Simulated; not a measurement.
**LaMg₂, one cell by several methods**

```
La Mg
1.0
     0.00000    4.39350    4.39350
     4.39350    0.00000    4.39350
     4.39350    4.39350    0.00000
La Mg
2 4
Cartesian
  4.3935 4.3935 4.3935
  6.5903 6.5903 6.5903
  1.0984 1.0984 1.0984
  1.0984 3.2951 3.2951
  3.2951 3.2951 1.0984
  3.2951 1.0984 3.2951
```

Atom numbers follow the list: La1, La2, Mg3, Mg4, Mg5, Mg6.

The cell is COD entry 1538204, as deposited and not checked against the literature; nothing was relaxed.

No spin–orbit coupling, which matters for the heavy atoms here.

All numbers are computed: DFT, PBE, PAW with the program's default frozen-core files, scalar-relativistic; DFT, PBE, all-electron PAW with datasets made for the crystal, scalar-relativistic; DFT, PBE, all-electron LAPW, scalar-relativistic.

For PAW: a Γ-centred 6×6×6 k mesh, Fermi–Dirac smearing of 0.05 eV, cutoff 420 eV, no spin polarisation. The crystal-made all-electron datasets (AE datasets) take a cutoff of 240 eV at this cell. LAPW targets a basis error of 1 meV/atom. The runs share mesh, smearing and spin set-up. Plane-wave (PAW) pressures include the program's estimate of the Pulay term.

Stress and pressure are positive in compression.

No spin–orbit coupling: at heavy atoms the gradients can be off by tens of per cent for that reason.

In a metal, gradients converge slowly with the k mesh: the values move by tens of per cent from one mesh to another, at times in sign, so only the comparison on one mesh counts.

Levels count from the Fermi level.

```tsv
quantity	PAW	AE datasets	LAPW
pressure (GPa)	0.01	0.01	0.01
highest filled level at X (eV)	-1.249	-1.250	-1.250
lowest empty level at X (eV)	0.336	0.338	0.338
highest filled level at Γ (eV)	-0.589	-0.590	-0.590
lowest empty level at Γ (eV)	?	1.135	1.136
field gradient Vzz at Mg3 (10²¹ V/m²)	?	?	–
```

Question: Fill in "PAW" for the row "field gradient Vzz at Mg3 (10²¹ V/m²)".

Answer: 0.74.

Question: What belongs in the row "field gradient Vzz at Mg3 (10²¹ V/m²)", column "AE datasets"?

Answer: 0.78.

Question: Fill in "PAW" for the row "lowest empty level at Γ (eV)".

Answer: 1.120.

Time and hardware: 3 timed runs behind this (inputs of 6 atoms) took 16 to 21 s of wall time each, on 2 threads (processor not recorded). The program was a development build.
